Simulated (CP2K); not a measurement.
## Te2Pd (Merenskyite): band structure with LDA

Te2Pd (Merenskyite):

```
CELL_PARAMETERS angstrom
4.03650 0.00000 0.00000
-2.01825 3.49571 0.00000
0.00000 0.00000 5.12620
ATOMIC_POSITIONS crystal
Te 0.66667 0.33333 0.75000
Te 0.33333 0.66667 0.25000
Pd 0.00000 0.00000 0.00000
```

```yaml
Program: CP2K 2026.2
Task: band structure
Functional: LDA
Potentials_or_basis: GTH_POTENTIALS Te GTH-PADE-q6, Pd GTH-PADE-q18; TZVP-MOLOPT-PBE-GTH basis
Density_cutoff: 6803 eV
k_mesh: 8 × 8 × 5
Occupations: fermi-dirac, width 0.1 eV
Spin: no spin polarisation
SCF_solver: diagonalisation with k points
Quickstep_method: GPW
EPS_DEFAULT: 1.0E-10
EPS_SCF: 1.0E-6
MAX_SCF: 100
SCF_GUESS: ATOMIC
k_points_reduced_by_the_point_group: yes
Mesh_centred_on_Gamma: yes
CHOLESKY: OFF
EPS_EIGVAL: 1.0E-7
MIXING_METHOD: BROYDEN_MIXING
MIXING_ALPHA: 0.4
NBUFFER: 8
NGRIDS: 5
Basis_sets: Te TZVP-MOLOPT-PBE-GTH-q6, Pd TZVP-MOLOPT-PBE-GTH-q18
Potentials: Te GTH-PADE-q6 of GTH_POTENTIALS, Pd GTH-PADE-q18 of GTH_POTENTIALS
ADDED_MOS: "[15]"
Points_a_segment_of_the_path_NPOINTS: 10
Bands_added_on_the_path: 4
REL_CUTOFF_Ry: 60 Ry
MIXING_BETA_1/bohr: 1.5 1/bohr
CUTOFF_of_the_grids: 500 Ry
```

```yaml
Pressure: 1.9 GPa
Largest_force: 0.748 eV/Å
Band_gap_on_the_k_mesh: none (metal or under the smearing width)
Mulliken_charges: Te +0.59; Pd -1.17 e
```

Forces on the atoms (eV/Å):
```
Te   0.000  0.000 -0.748
Te   0.000  0.000  0.748
Pd   0.000  0.000  0.000
```

Stress tensor (GPa, compression positive):
```
1.82 0.00 0.00
0.00 1.82 0.00
0.00 0.00 2.11
```

Levels at the corners of the path, in eV from the Fermi level:
```tsv
point	band 13	band 14	band 15	band 16	band 17	band 18
Γ	-0.28	-0.28	0.87	0.87	1.71	3.40
M	-3.27	-3.04	-2.48	0.16	2.39	3.80
K	-1.87	-1.87	-1.65	-0.34	-0.34	3.96
Γ	-0.28	-0.28	0.87	0.87	1.71	3.40
A	-0.92	-0.89	-0.89	1.91	1.91	4.79
L	-2.96	-2.36	-0.41	0.43	1.24	5.20
H	-3.30	-2.64	-2.64	2.43	2.43	7.25
A	-0.92	-0.89	-0.89	1.91	1.91	4.79
L	-2.96	-2.36	-0.41	0.43	1.24	5.20
M	-3.27	-3.04	-2.48	0.16	2.39	3.80
K	-1.87	-1.87	-1.65	-0.34	-0.34	3.96
H	-3.30	-2.64	-2.64	2.43	2.43	7.25
```

Run time: 30 s on 1 thread of Arm Neoverse V2, on a shared host, peak memory 0.38 GiB.

Caveat: Mulliken charges move with the basis; spin-orbit coupling is left out, which moves the levels of the heavy elements; the cell's inner coordinates are idealised or old, which leaves forces on the atoms; the basis of atomic orbitals isn't converged, which shifts pressures, moduli and gaps.
